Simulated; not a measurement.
Yb5Sb3: a scan of SCF settings

We look at Yb5Sb3: a measured crystal structure (space group P6_3/mcm), with 16 atoms per cell. Source: COD entry 4002408; the sample's temperature and pressure aren't taken into account, and it need not be the stable phase.

```
CELL_PARAMETERS angstrom
9.03660 0.00000 0.00000
-4.51830 7.82593 0.00000
0.00000 0.00000 6.90440
ATOMIC_POSITIONS crystal
Yb 0.25210 0.00000 0.25000
Yb 0.25210 0.25210 0.75000
Yb 0.00000 0.25210 0.25000
Yb 0.74790 0.00000 0.75000
Yb 0.74790 0.74790 0.25000
Yb 0.00000 0.74790 0.75000
Sb 0.61060 0.00000 0.25000
Sb 0.61060 0.61060 0.75000
Sb 0.00000 0.61060 0.25000
Sb 0.38940 0.00000 0.75000
Sb 0.38940 0.38940 0.25000
Sb 0.00000 0.38940 0.75000
Yb 0.33333 0.66667 0.00000
Yb 0.66667 0.33333 0.50000
Yb 0.66667 0.33333 0.00000
Yb 0.33333 0.66667 0.50000
```

Site labels below count the atoms in this order, from 1.

Computed with DFT, PBE+U, PAW, plane waves, scalar-relativistic.

| Setting | Value |
| --- | --- |
| Hubbard term (Dudarev form) | U − J = 6.7 eV on Yb f, on Löwdin-orthonormalised all-electron atomic orbitals |
| Plane-wave cutoff | 420 eV |
| k-point mesh | 3×3×3 (Γ-centred) |
| Occupations | Gaussian smearing, 0.1 eV |
| Valence electrons | 330 |
| Spin | collinear, starting moments Yb1 1.00, Yb2 1.00, Yb3 1.00, Yb4 -1.00, Yb5 -1.00, Yb6 1.00, Yb13 1.00, Yb14 1.00, Yb15 -1.00, Yb16 -1.00 μB |

The starting density is a sum of atomic densities. β is the mixing step of the charge; the magnetisation has a step of its own, which the program sets unless it is named.

Spin–orbit coupling is left out, so orbital moments of the f shell are missing. The cell's symmetry can hold the f shell in a filling that isn't the lowest. A static U favours moments and orbital order; the result depends on U and need not be the measured state. Only one magnetic start was run, with no search, so the state need not be the lowest.

Machine: 2 threads of Intel(R) Xeon(R) Platinum 8488C, with other jobs on the host.

Each row changes the named settings. The search for lower states is off throughout, and rows that name a mixer don't switch to direct minimisation unless they say so. “A, then B” is a new run with the settings A changed by B. Counts include iterations that the program adds to test a close or to solve more bands, and some failed runs stop two short of their limit.

| settings | iteration limit | outcome | wall time (s) | result against the default run |
| --- | --- | --- | --- | --- |
| default SCF settings | default | converged in 21 iterations | 210 | reference |
| Anderson, β 1.0, history 12, no preconditioner | 60 | converged in 47 iterations | 430 | the same free energy |
| linear mixing, β 0.2, Kerker | 60 | not converged after 60 iterations | 290 | slow |
| linear mixing, β 0.2, Kerker, then preconditioner removed | 60 | converged in 47 iterations | 330 | the same free energy |
| linear mixing, β 0.2, Kerker, then β raised to 0.5 | 60 | cut off at the time limit after 36 iterations | 710 | diverges |
| linear mixing, β 0.2, Kerker, then β lowered to 0.05 | 60 | not converged after 60 iterations | 300 | slow |

With the default settings (MSR1 mixing, preconditioner Kerker) the run converges, weakly magnetic, site moments Yb1 0.04, Yb2 0.04, Yb3 0.04, Yb4 0.04, Yb5 0.04, Yb6 0.04, Yb13 0.01, Yb14 0.01, Yb15 0.01, Yb16 0.01 μB, total 1.30 μB per cell, no gap on the k-mesh. At the default threshold and band count the same state takes 21 iterations at best (“default SCF settings”) and 47 at worst (“linear mixing, β 0.2, Kerker, then preconditioner removed”). 3 of 6 runs gave no result.
